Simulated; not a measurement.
# Field gradients against strain in Ca$_{2}$AsI

```xyz
4
Lattice="2.1985 1.2693 7.4300 -2.1985 1.2693 7.4300 0.0000 -2.5386 7.4300" Properties=species:S:1:pos:R:3 pbc="T T T"
Ca    0.0000    0.0000    5.1557
Ca    0.0000    0.0000   17.1343
As    0.0000    0.0000   11.1450
I     0.0000    0.0000    0.0000
```

Atom numbers follow the list: Ca1, Ca2, As3, I4.

The cell is COD entry 1538039, as deposited and not checked against the literature; nothing was relaxed.

These are results of DFT, PBEsol, all-electron PAW with datasets made for the crystal, scalar-relativistic, not measurements.

Sampling and basis: a Γ-centred 7×7×7 k mesh, Fermi–Dirac smearing of 0.03 eV, cutoff 280 eV (chosen by the program for this cell), no spin polarisation.

The strain is applied along the Cartesian axes of the cell as listed (the other components stay zero). Fractional coordinates are held (clamped ions).

The columns are Cartesian components of the electric field gradient at the nuclei, in 10²¹ V/m².

Spin–orbit coupling is left out, which moves gradients at and beside heavy atoms by some per cent and at worst by a factor of two.

Only quantities that a quadratic follows smoothly over the whole series are listed; rougher ones are left out.

| εzz | Vzz at Ca1 | Vzz at As3 | Vzz at I4 |
| --- | --- | --- | --- |
| -0.0200 | 1.70 | 2.07 | 1.34 |
| -0.0100 | 1.66 | 2.27 | 2.14 |
| 0.0000 | 1.62 | 2.48 | 2.95 |
| 0.0200 | 1.54 | 2.92 | 4.58 |

(1) Fit the series and give the gradient–strain slopes.

(2) One run, at εzz = 0.0100, is withheld. Predict its row.

Results:

(1) Least-squares fits y = p0 + p1 x + p2 x² to the rows give Vzz at Ca1: p1 = -4, p2 = -1.3e-13; Vzz at As3: p1 = 21.3, p2 = 39; Vzz at I4: p1 = 81, p2 = 27. The slopes p1 are in 10²¹ V/m² per unit strain, for clamped ions.

(2) The fits give 1.58, 2.70, 3.76; the run gave 1.58, 2.69, 3.76.

Time and hardware: 5 timed runs behind this (inputs of 4 atoms) needed 27 to 67 s of wall time each (median 29 s), on one thread of Arm Neoverse V1 or Arm Neoverse V2. Launch command: `dft run input.yaml --threads 1 --pin off --max-ram 4096MiB --backend cpu --events-out ev --progress --plain --runs-dir out`. The hosts were shared with other jobs. The program was a development build.
